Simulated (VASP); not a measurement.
# HgS (P3_221) in VASP: a series of runs, part 2 of 3

VASP 6.6.1. The steps go on from the part before.

### Step 4. Band structure, PBE

The input, POSCAR:

```
HgS
1.0
    4.1450000000      0.0000000000      0.0000000000
   -2.0725000000      3.5896752987      0.0000000000
    0.0000000000      0.0000000000      9.4960000000
Hg S
3 3
Direct
    0.2802000000      0.2802000000      0.0000000000
    0.0000000000      0.7198000000      0.3333333333
    0.7198000000      0.0000000000      0.6666666667
    0.5111000000      0.5111000000      0.5000000000
    0.0000000000      0.4889000000      0.8333333333
    0.4889000000      0.0000000000      0.1666666667
```

The input, INCAR.step1:

```
PREC = Accurate
ENCUT = 520
EDIFF = 1E-6
ISMEAR = 0
SIGMA = 0.02
LREAL = False
LASPH = True
NELM = 80
ALGO = Normal
ISIF = 2
LWAVE = False
LCHARG = True
GGA = PE
NBANDS = 36
KPAR = 2
```

The input, KPOINTS.step1:

```
Automatic mesh
0
Gamma
  8 8 4
```

The input, INCAR.step2:

```
PREC = Accurate
ENCUT = 520
EDIFF = 1E-6
ISMEAR = 0
SIGMA = 0.05
LREAL = False
LASPH = True
NELM = 80
ALGO = Normal
ISIF = 2
LWAVE = False
LCHARG = False
GGA = PE
NBANDS = 36
ICHARG = 11
KPAR = 2
```

The input, KPOINTS.step2:

```
path GMKGALHA,LM,KH
20
line-mode
reciprocal
 0.0000000000  0.0000000000  0.0000000000  G
 0.5000000000  0.0000000000  0.0000000000  M

 0.5000000000  0.0000000000  0.0000000000  M
 0.3333333333  0.3333333333  0.0000000000  K

 0.3333333333  0.3333333333  0.0000000000  K
 0.0000000000  0.0000000000  0.0000000000  G

 0.0000000000  0.0000000000  0.0000000000  G
 0.0000000000  0.0000000000  0.5000000000  A

 0.0000000000  0.0000000000  0.5000000000  A
 0.5000000000  0.0000000000  0.5000000000  L

 0.5000000000  0.0000000000  0.5000000000  L
 0.3333333333  0.3333333333  0.5000000000  H

 0.3333333333  0.3333333333  0.5000000000  H
 0.0000000000  0.0000000000  0.5000000000  A

 0.5000000000  0.0000000000  0.5000000000  L
 0.5000000000  0.0000000000  0.0000000000  M

 0.3333333333  0.3333333333  0.0000000000  K
 0.3333333333  0.3333333333  0.5000000000  H
```

Potentials or basis: VASP PAW PBE potentials, release 64 (Hg, S).

Launch:

```
$ cat potpaw_PBE.64/Hg/POTCAR potpaw_PBE.64/S/POTCAR > POTCAR
$ cp INCAR.step1 INCAR
$ cp KPOINTS.step1 KPOINTS
$ mpirun -np 2 vasp_std > vasp.out
$ cp INCAR.step2 INCAR
$ cp KPOINTS.step2 KPOINTS
$ mpirun -np 2 vasp_std > vasp.out
```

OUTCAR:

```text
PREC = Accurate
   ENCUT = 520
   EDIFF = 1E-6
   ISMEAR = 0
   LREAL = False
   LASPH = True
   NELM = 80
   ISIF = 2
   GGA = PE
   ICHARG = 11

 ion  position               nearest neighbor table
   1  0.280  0.280  0.000-   5 2.37   6 2.37   5 3.09   6 3.09   6 3.29   5 3.29   3 3.75   2 3.75

   2  0.000  0.720  0.333-   6 2.37   4 2.37   6 3.09   4 3.09   6 3.29   4 3.29   1 3.75   3 3.75

   3  0.720  0.000  0.667-   5 2.37   4 2.37   5 3.09   4 3.09   5 3.29   4 3.29   1 3.75   2 3.75

   4  0.511  0.511  0.500-   2 2.37   3 2.37   2 3.09   3 3.09   3 3.29   2 3.29
   5  0.000  0.489  0.833-   3 2.37   1 2.37   3 3.09   1 3.09   3 3.29   1 3.29
   6  0.489  0.000  0.167-   2 2.37   1 2.37   2 3.09   1 3.09   2 3.29   1 3.29

  LATTYP: Found a hexagonal cell.
 ALAT       =     4.1450000000
 C/A-ratio  =     2.2909529554

  Lattice vectors:

 A1 = (   4.1450000000,   0.0000000000,   0.0000000000)
 A2 = (  -2.0725000000,   3.5896752987,   0.0000000000)
 A3 = (   0.0000000000,   0.0000000000,   9.4960000000)

Analysis of symmetry for initial positions (statically):
=====================================================================
 Subroutine PRICEL returns:
 Original cell was already a primitive cell.

 Routine SETGRP: Setting up the symmetry group for a
 hexagonal supercell.

 Subroutine GETGRP returns: Found  6 space group operations
 (whereof  2 operations were pure point group operations)
 out of a pool of 24 trial point group operations.

The static configuration has the point symmetry C_2 .
 The point group associated with its full space group is D_3 .

Analysis of symmetry for dynamics (positions and initial velocities):
=====================================================================
 Subroutine PRICEL returns:
 Original cell was already a primitive cell.

 Routine SETGRP: Setting up the symmetry group for a
 hexagonal supercell.

 Subroutine GETGRP returns: Found  6 space group operations
 (whereof  2 operations were pure point group operations)
 out of a pool of 24 trial point group operations.

The dynamic configuration has the point symmetry C_2 .
 The point group associated with its full space group is D_3 .

 Subroutine INISYM returns: Found  6 space group operations
 (whereof  2 operations are pure point group operations),
 and found     1 'primitive' translations

----------------------------------------------------------------------------------------

                                     Primitive cell

  volume of cell :     141.2929

  direct lattice vectors                    reciprocal lattice vectors
     4.145000000  0.000000000  0.000000000     0.241254524  0.139288364  0.000000000
    -2.072500000  3.589675299  0.000000000     0.000000000  0.278576728  0.000000000
     0.000000000  0.000000000  9.496000000     0.000000000  0.000000000  0.105307498

  length of vectors
     4.145000000  4.145000000  9.496000000     0.278576728  0.278576728  0.105307498

  position of ions in fractional coordinates (direct lattice)
     0.280200000  0.280200000  0.000000000
     0.000000000  0.719800000  0.333333333
     0.719800000  0.000000000  0.666666667
     0.511100000  0.511100000  0.500000000
[... 33 lines left out ...]
  0.000000  0.000000  0.000000      0.005556
  0.026316  0.000000  0.000000      0.005556
  0.052632  0.000000  0.000000      0.005556
  0.078947  0.000000  0.000000      0.005556
  0.105263  0.000000  0.000000      0.005556
  0.131579  0.000000  0.000000      0.005556
[... 16 lines left out ...]
  0.482456  0.035088  0.000000      0.005556
  0.473684  0.052632  0.000000      0.005556
 [... further k-points ...]
   k-points           NKPTS =    180   k-points in BZ     NKDIM =    180   number of bands    NBANDS=     36
   number of dos      NEDOS =    301   number of ions     NIONS =      6
   total plane-waves  NPLWV =  73728
   dimension x,y,z NGX =    32 NGY =   32 NGZ =   72
   dimension x,y,z NGXF=    64 NGYF=   64 NGZF=  144
   ions per type =               3   3
   NGX,Y,Z   is equivalent  to a cutoff of  12.83, 12.83, 12.60 a.u.
   NGXF,Y,Z  is equivalent  to a cutoff of  25.67, 25.67, 25.21 a.u.
 SYSTEM =  unknown system
   PREC   = accura    normal or accurate (medium, high low for compatibility)
   ISTART =      0    job   : 0-new  1-cont  2-samecut
   ICHARG =     11    charge: 1-file 2-atom 10-const
   ISPIN  =      1    spin polarized calculation?
   LNONCOLLINEAR =      F non collinear calculations
   LSORBIT =      F    spin-orbit coupling
   LASPH  =      T    aspherical Exc in radial PAW
   ENCUT  =  520.0 eV  38.22 Ry    6.18 a.u.   7.71  7.71 17.66*2*pi/ulx,y,z
   NELM   =     80;   NELMIN=  2; NELMDL=  0     # of ELM steps
   EDIFF  = 0.1E-05   stopping-criterion for ELM
   LREAL  =      F    real-space projection
   EDIFFG = 0.1E-04   stopping-criterion for IOM
   NSW    =      0    number of steps for IOM
   IBRION =     -1    ionic relax: 0-MD 1-quasi-New 2-CG
   NFREE  =      0    steps in history (QN), initial steepest desc. (CG)
   ISIF   =      2    stress and relaxation
   ISYM   =      2    0-nonsym 1-usesym 2-fastsym
   POTIM  = 0.5000    time-step for ionic-motion
   TEBEG  =    0.0;   TEEND  =   0.0 temperature during run
   PSTRESS=    0.0 pullay stress
   NELECT =      54.0000    total number of electrons
   NUPDOWN=      -1.0000    fix difference up-down
   EMIN   =  10.00;   EMAX   =-10.00  energy-range for DOS
   EFERMI =   0.00;   METHOD = LEGACY
   ISMEAR =     0;   SIGMA  =   0.05  broadening in eV -4-tet -1-fermi 0-gaus
   EFERMI_NEDOS =   21; number of points for ismear=-14 and -15
   IALGO  =     38    algorithm
   IMIX   =      4    mixing-type and parameters
     AMIX     =   0.40;   BMIX     =  1.00
     AMIX_MAG =   1.60;   BMIX_MAG =  1.00
  volume/ion in A,a.u.               =      23.55       158.92
  Fermi-wavevector in a.u.,A,eV,Ry     =   1.188044  2.245078 19.203931  1.411449
  Thomas-Fermi vector in A             =   2.324182
   LORBIT       =      0    0 simple, 1 ext, 2 COOP (PROOUT), +10 PAW based schemes
   GGA     = PE    functional components
   LHFCALC =     F    Hartree Fock is set to
   AEXX    =    0.0000 exact exchange contribution
   IVDW    =     0    specifies the selected vdW correction
   LEPSILON=     F    determine dielectric tensor
   LRPA    =     F    only Hartree local field effects (RPA)
 non-spin polarized calculation
 Gauss-broadening in eV      SIGMA  =   0.05
  energy-cutoff  :      520.00
  volume of cell :      141.29
 maximum number of plane-waves:      3845
 NGX is ok and might be reduce to    32

 number of electron      53.9999998 magnetization

 Free energy of the ion-electron system (eV)
  ---------------------------------------------------
  ext. energy  EPLUGINS =         0.00000000
  ---------------------------------------------------
  free energy    TOTEN  =       -12.92964502 eV

  energy without entropy =      -12.92964502  energy(sigma->0) =      -12.92964502

 E-fermi :   2.5502     XC(G=0):  -9.7708

 val. band max:        2.3320899414   @ k =   0.0000   0.0000   0.2632
 cond. band min:       3.7696318943   @ k =   0.0000   0.0000   0.0000
 fundamental gap:      1.4375419529
 Fermi energy:         2.5501505069

 k-point     1 :       0.0000    0.0000    0.0000
  band No.  band energies     occupation
      1     -11.0108      2.00000
      2     -10.0428      2.00000
      3     -10.0426      2.00000
      4      -4.9581      2.00000
      5      -4.9581      2.00000
      6      -4.4918      2.00000
[... 925 lines left out ...]
     35       9.2715      0.00000
     36       9.7245      0.00000

 [... further k-points ...]

------------------------ aborting loop because EDIFF is reached ----------------------------------------

  FORCE on cell =-STRESS in cart. coord.  units (eV):
  Direction    XX          YY          ZZ          XY          YZ          ZX
  --------------------------------------------------------------------------------------
  -------------------------------------------------------------------------------------
  Total        4.6812238      4.6812238      4.8188661      0.0000000      0.0000000      0.0000000
  in kB       53.0822811     53.0822811     54.6430631      0.0000000      0.0000000      0.0000000
  external PRESSURE =      53.6025418 kB  Pullay stress =       0.0000000 kB

 VOLUME and BASIS-vectors are now :
 -----------------------------------------------------------------------------
  energy-cutoff  :      520.00
  volume of cell :      141.29
      direct lattice vectors                 reciprocal lattice vectors
     4.145000000  0.000000000  0.000000000     0.241254524  0.139288364  0.000000000
    -2.072500000  3.589675299  0.000000000     0.000000000  0.278576728  0.000000000
     0.000000000  0.000000000  9.496000000     0.000000000  0.000000000  0.105307498

 POSITION                                       TOTAL-FORCE (eV/Angst)
 -----------------------------------------------------------------------------------
      0.58071      1.00583      0.00000        -0.038345     -0.066416      0.000000
     -1.49179      2.58385      3.16533        -0.038345      0.066416     -0.000000
      2.98357      0.00000      6.33067         0.076691     -0.000000      0.000000
      1.05925      1.83468      4.74800        -0.188016     -0.325653      0.000000
     -1.01325      1.75499      7.91333        -0.188016      0.325653      0.000000
      2.02649      0.00000      1.58267         0.376032      0.000000      0.000000
 -----------------------------------------------------------------------------------
    total drift:                                0.000125      0.000216     -0.000000

  FREE ENERGIE OF THE ION-ELECTRON SYSTEM (eV)
  ---------------------------------------------------
  free  energy   TOTEN  =       -12.9296450234 eV

  energy  without entropy=      -12.9296450234  energy(sigma->0) =      -12.92964502
```

Wall time 3.1 min (2 MPI ranks of Intel Xeon Platinum 8488C (Sapphire Rapids), shared host); peak memory 0.74 GiB.

Results:

```
Band gap on the k mesh  : 1.44 eV, indirect (least direct gap 1.47 eV)
Band gap along the path : 1.44 eV, indirect (least direct gap 1.47 eV)
```

Levels at the corners of the path, in eV from the valence-band top:
```
point  band 24  band 25  band 26  band 27  band 28  band 29  band 30  band 31
    Γ    -1.42    -0.34    -0.03    -0.03     1.44     3.37     3.37     4.92
    M    -2.02    -1.11    -0.74    -0.66     1.78     3.03     3.04     3.43
    M    -2.02    -1.11    -0.74    -0.66     1.78     3.03     3.04     3.43
    K    -2.62    -1.33    -0.82    -0.82     2.47     2.79     2.79     5.60
    K    -2.62    -1.33    -0.82    -0.82     2.47     2.79     2.79     5.60
    Γ    -1.42    -0.34    -0.03    -0.03     1.44     3.37     3.37     4.92
    Γ    -1.42    -0.34    -0.03    -0.03     1.44     3.37     3.37     4.92
    A    -1.30    -0.09    -0.04    -0.04     2.35     2.35     3.04     4.82
    A    -1.30    -0.09    -0.04    -0.04     2.35     2.35     3.04     4.82
    L    -1.81    -1.75    -0.73    -0.68     2.06     2.71     3.17     4.07
    L    -1.81    -1.75    -0.73    -0.68     2.06     2.71     3.17     4.07
    H    -2.03    -1.96    -1.96    -0.58     2.75     3.41     3.41     4.96
    H    -2.03    -1.96    -1.96    -0.58     2.75     3.41     3.41     4.96
    A    -1.30    -0.09    -0.04    -0.04     2.35     2.35     3.04     4.82
    L    -1.81    -1.75    -0.73    -0.68     2.06     2.71     3.17     4.07
    M    -2.02    -1.11    -0.74    -0.66     1.78     3.03     3.04     3.43
    K    -2.62    -1.33    -0.82    -0.82     2.47     2.79     2.79     5.60
    H    -2.03    -1.96    -1.96    -0.58     2.75     3.41     3.41     4.96
```

Caveat: the log is that of the step along the path at fixed density, whose energy, stress, charges and moments have no meaning; spin-orbit coupling is left out, which moves the levels of the heavy elements. A hybrid or GW would open this gap; PBE tends to underestimate it.

(Continued in part 3 of 3.)
